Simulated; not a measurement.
**Telling polymorphs of VOF3 apart by O-17**

Computed with an electronic-structure code: DFT, PBE, plane waves and PAW, scalar-relativistic, 420 eV cutoff. Q(O-17) = -25.58 mb, I = 5/2. The cells come from the COD and the Materials Project (computed, not necessarily observed phases), with the atoms as given or relaxed (PBE, cell held). Calculated pressures reach 3 GPa in size and forces 0.5 eV/Å in them. Spin–orbit coupling is left out.

Task: A calculated O-17 parameter set reads: |C_Q| = 1.45 MHz, η = 0.70. Which structure does it belong to?
A.
VOF3
Space group P2_1/c (No. 14); a = 5.5690, b = 5.0070, c = 9.3410 Å, β = 91.32°.

| site | Wyckoff | site symmetry | x | y | z |
| --- | --- | --- | --- | --- | --- |
| V | 4e | 1 | 0.6768 | 0.9189 | 0.3773 |
| O | 4e | 1 | 0.8061 | 0.6676 | 0.4405 |
| F9 | 4e | 1 | 0.6505 | 0.1386 | 0.5467 |
| F13 | 4e | 1 | 0.9085 | 0.1179 | 0.3178 |
| F17 | 4e | 1 | 0.5538 | 0.8019 | 0.2110 |
B.
VOF3
```cif
data_VOF3
_symmetry_space_group_name_H-M 'P-42_1m'
_symmetry_Int_Tables_number 113
_cell_length_a 8.0787
_cell_length_b 8.0787
_cell_length_c 3.9066
_cell_angle_alpha 90.000
_cell_angle_beta 90.000
_cell_angle_gamma 90.000
loop_
_atom_site_label
_atom_site_type_symbol
_atom_site_symmetry_multiplicity
_atom_site_Wyckoff_symbol
_atom_site_fract_x
_atom_site_fract_y
_atom_site_fract_z
V V 4 e 0.8630 0.6370 0.1692
O O 4 e 0.8718 0.6282 0.7600
F9 F 4 e 0.1012 0.6012 0.2492
F10 F 8 f 0.6547 0.6114 0.2524
```

Result: A. VOF3 in P2_1/c gives |C_Q| = 1.45 MHz, η = 0.70; there O has 1 V at 1.56 Å. VOF3 in P-42_1m gives |C_Q| = 0.694 MHz, η = 0.63; there O has 1 V at 1.60 Å; also 1 V at 2.31 Å.

Of two timed runs behind this (inputs of 20 atoms), the shorter took 46 s of wall time and the longer 2.4 min, on one thread of Arm Neoverse V1 or Arm Neoverse V2. Launch command of the longer: `dft run input.yaml --threads 1 --pin off --max-ram 3072MiB --backend cpu --events-out ev --progress --plain --runs-dir out`. The hosts were shared with other jobs. The program was a development build.
